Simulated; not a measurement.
Kick test of a cell of GaSe

It was reached by relaxing an invented guess, and it needn't be the stable form of this composition.

Method: DFT PBE, scalar-relativistic, plane waves, PAW. Plane waves to 420 eV, a k mesh through Γ of 18×18×18 on the computed 2-atom cell and Gaussian smearing (0.10 eV); no spin polarisation.

The cell below (2 atoms, space group Fm-3m (No. 225)) is relaxed within its symmetry.

```
Ga Se
1.0
     0.00000    2.76833    2.76833
     2.76833    0.00000    2.76833
     2.76833    2.76833    0.00000
Ga Se
1 1
Cartesian
  2.7683 2.7683 2.7683
  0.0000 0.0000 0.0000
```

For the test a repeat of it with 4 atoms (edges 3.92, 3.92, 6.78 Å) was strained at random (σ = 1.5 % a component), the atoms were moved at random (σ = 0.05 Å), and all was relaxed again on a coarse 6×6×6 mesh (in the run’s order of axes) with 0.20 eV smearing, with no symmetry imposed.

An odd number of electrons in the primitive cell allows no gap without spin; a larger cell or a magnetic state could open one.

Task: Does it come back?

Result: It returns, within 1 meV/atom of the unmoved cell on that mesh and with the same symmetry when read at 0.1 Å (C2 at 0.01 Å, so small strains and shifts remain). So it is stable against the distortions that fit this cell and that this random move excites. Modes that don't fit the cell aren't tested. Another cell of GaSe relaxed alike, in P6_3/mmc (a cell as deposited in COD), lies 225 meV/atom lower, so this cell isn't the stable form at this level.

Wall times, where recorded: PBE single point (4 atoms), 2.4 s; PBE cell relaxation (3 runs, 2 to 8 atoms), 38 s to 5.1 min each. They ran on one thread of AMD EPYC 7R43 (Zen 3) or Intel Xeon 6975P-C (Granite Rapids). Launch command: `dft run input.yaml --threads 1 --pin off --max-ram 2560MiB --backend cpu --events-out ev --progress --plain --runs-dir out`. This isn't a like-for-like benchmark. The hosts were shared with other jobs. The program was a development build.
